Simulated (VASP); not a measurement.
A run of VASP 6.6.1 is set up as follows.

INCAR

```
  ALGO = Fast
  EDIFF = 1E-7
  ENCUT = 520
  ISIF = 2
  ISMEAR = -1
  LASPH = True
  LCHARG = False
  LREAL = False
  LWAVE = False
  NBANDS = 23
  NELM = 100
  PREC = Accurate
  SIGMA = 0.05
```

KPOINTS

```
k-points
0
Gamma
  7 7 7
```

Contents of POSCAR:

```
YSi
1.0
    2.1432990152     -5.2837738283      0.0000000000
    2.1432990152      5.2837738283      0.0000000000
    0.0000000000      0.0000000000      3.8336549400
Y Si
2 2
Direct
    0.8593721800      0.1406278200      0.2500000000
    0.1406278200      0.8593721800      0.7500000000
    0.5755238800      0.4244761200      0.2500000000
    0.4244761200      0.5755238800      0.7500000000
```

Potentials or basis: VASP PAW LDA potentials, release 64 (Y_sv, Si).

Run with:

```console
$ cat potpaw_LDA.64/Y_sv/POTCAR potpaw_LDA.64/Si/POTCAR > POTCAR
$ mpirun -np 1 vasp_std > vasp.out
```

**Question.** What does it give for the band gap on the k mesh?

**Answer.** None (metal or under the smearing width).

**Question.** Predict the pressure.

**Answer.** -4.8 GPa.

**Question.** Predict the largest force.

**Answer.** 0.098 eV/Å.

Forces on the atoms (eV/Å):
```
Y    0.000 -0.098  0.000
Y    0.000  0.098  0.000
Si   0.000 -0.033  0.000
Si   0.000  0.033  0.000
```

Timing: the LDA single point behind this (4 atoms in its input) took 2.4 min of wall time on one MPI rank of AMD EPYC 9R45 (Zen 5). The host was shared, so the time is rough.
